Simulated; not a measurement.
## CSO: the effect of functional

Crystal: CSO.

```
S O C
1.0
     3.33734    1.92681    2.05015
    -3.33734    1.92681    2.05015
     0.00000   -3.85362    2.05015
S O C
1 1 1
Direct
  0.54100 0.54100 0.54100
  0.99149 0.99149 0.99149
  0.79770 0.79770 0.79770
```

The cell comes from a database or a generator and needn't be the stable form of this composition.

The cell isn't the ideal one: volume scaled by 1.04.

Alike in all runs:

| Property | Result |
| --- | --- |
| Program | unnamed code |
| Task | single point |
| Potentials or basis | all-electron LAPW, scalar-relativistic |
| Basis error allowed | 0.002 eV/atom |
| k mesh | 7 × 7 × 7 |
| Occupations | fermi-dirac, width 0.05 eV |
| Spin | no spin polarisation |

**Question.** One run gave: gap on the mesh 4.81 eV; pressure -2.9 GPa; largest force 2.31 eV/Å. Which functional did it use?
A. LDA
B. PBEsol
C. r2SCAN

**Answer.** B.

```tsv
functional	cutoff	gap on the mesh (eV)	pressure (GPa)	largest force (eV/Å)
LDA	771 eV (chosen from the basis error)	4.70	-4.4	2.77
PBEsol	767 eV (chosen from the basis error)	4.81	-2.9	2.31
r2SCAN	767 eV (chosen from the basis error)	5.27	-4.0	3.04
```

Caveats: an odd mesh through Γ misses points on the zone boundary, where band edges often lie; forces of over 1 eV/Å show positions far from the minimum, so gaps and moduli don't describe the material at rest.

Wall times with 3 atoms in the input: PBEsol single point, 73 s; LDA single point, 78 s; r2SCAN single point, 85 s. They ran on 2 threads of AMD EPYC 7R43 (Zen 3). Launch command: `dft run input.yaml --threads 2 --pin off --max-ram 6144MiB --backend cpu --events-out ev --progress --plain --runs-dir out`. The times give a sense of scale, and aren't a controlled comparison. The hosts were shared, so the times are rough. The program was a development build.
